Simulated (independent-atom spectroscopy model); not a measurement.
Model calculation of the refractive index n = 1 − δ + i β from Henke atomic scattering factors, independent atoms; the tables cover 30 eV to 30 keV.

The intended calculation: BaSi, density 4.686 g/cm³, photon energy 9251.7 eV.

Q: This was typed. What does the program do?

```yaml
formula: BaSi
density: 0.4686   # g/cm3
photon_energy: 9251.7   # eV
```

A: It runs and returns δ = 9.621e-07, β = 1.023e-07. The density was typed ten times too small, and δ and β scale with it. The sound input gives δ = 9.621e-06 and β = 1.023e-06.
